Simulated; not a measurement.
AlAs under changes of volume

One of the cells (22.675 Å³/atom); the others are scaled copies at fixed shape and fractional positions:

```
As Al
1.0
     0.00000    2.83040    2.83040
     2.83040    0.00000    2.83040
     2.83040    2.83040    0.00000
As Al
1 1
Direct
  0.75000 0.75000 0.75000
  0.00000 0.00000 0.00000
```

```yaml
Program: an electronic-structure code
Functional: r2SCAN
Potentials_or_basis: all-electron LAPW, scalar-relativistic
Cutoff: 257 eV (chosen from the basis error)
Basis_error_allowed: 0.001 eV/atom
k_mesh: 8 × 8 × 8
Occupations: fermi-dirac, width 0.05 eV
Spin: no spin polarisation
```

```csv
volume (Å³/atom),energy over the lowest point (meV/atom),pressure (GPa),gap on the mesh (eV)
21.314,?,?,?
21.768,13.67,4.2,1.73
22.221,4.37,2.4,1.77
22.675,0.00,0.7,1.80
23.128,0.09,-0.8,1.83
23.582,4.20,-2.1,1.85
24.035,11.95,-3.3,1.88
```

**Question.** What does the run at 21.314 Å³/atom give?

**Answer.** Energy over the lowest point 28.46 meV/atom; pressure 6.3 GPa; gap on the mesh 1.70 eV.

Worked out: A Birch-Murnaghan fit of order 3 (a polynomial in V^(-2/3)) to the other rows has its minimum at 22.89 Å³/atom with B0 = V·E''(V) = 76 GPa and B' = 4.1. It gives 28.46 meV/atom at 21.314 Å³/atom, against the run's 28.46, and -dE/dV = 6.3 GPa, against 6.3. A straight line through the other rows of the gap, of slope 1.47 eV per unit of ln V, extrapolates to 1.71 eV, against the run's 1.70.

Energies are extrapolated to zero smearing.

A mesh can miss the band edges. Spin-orbit coupling on As is left out.

Run times: 7 timed runs behind this (r2SCAN single point; inputs of 2 atoms) needed 22 to 30 s of wall time each (median 27 s), on one thread of Intel Xeon at 2.5 GHz (Skylake/Cascade Lake). Launch command: `dft run input.yaml --threads 1 --pin off --max-ram 3072MiB --backend cpu --events-out ev --progress --plain --runs-dir out`. The hosts were shared, so the times are rough. The program was a development build.
